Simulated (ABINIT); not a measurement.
Crystal: Mg2Ge.

```xyz
3
Lattice="0.0000 3.1890 3.1890 3.1890 0.0000 3.1890 3.1890 3.1890 0.0000" Properties=species:S:1:pos:R:3 pbc="T T T"
Ge    0.0000    0.0000    0.0000
Mg    4.7835    4.7835    4.7835
Mg    1.5945    1.5945    1.5945
```

| Quantity | Value |
| --- | --- |
| Program | ABINIT 10.8.3 (patched build) |
| Task | relaxation of cell and atoms |
| Functional | LDA |
| Potentials or basis | JTH PAW LDA v2.0 |
| Cutoff | 599 eV |
| k mesh | 5 × 5 × 5 |
| Occupations | fermi-dirac, width 0.05 eV |
| Spin | no spin polarisation |

At the start: pressure -2.3 GPa; volume 21.62 Å³/atom.

Task: Where does the relaxation end?

Result: Over 4 steps the energy falls by 6.8 meV/atom and the volume is 20.70 Å³/atom (-4.3 %); space group Fm-3m (No. 225, to 0.05 Å).

The path:
```tsv
step	energy change (eV)	largest force (eV/Å)	pressure (GPa)	volume (Å³)
1	0.0000	0.0000	-2.29	64.86
2	-0.0060	0.0000	-1.94	64.41
3	-0.0204	0.0000	0.01	62.08
4	-0.0204	0.0000	0.00	62.10
```

Final structure:
```
Ge Mg
1.0
     0.00000    3.14306    3.14306
     3.14306    0.00000    3.14306
     3.14306    3.14306    0.00000
Ge Mg
1 2
Cartesian
  0.0000 0.0000 0.0000
  4.7146 4.7146 4.7146
  1.5715 1.5715 1.5715
```

The LDA cell relaxation behind this (3 atoms in its input) took 74 s on one thread of Arm Neoverse V1. The command was `abinit run.abi > log 2>&1`. The host was shared, so the time is rough.
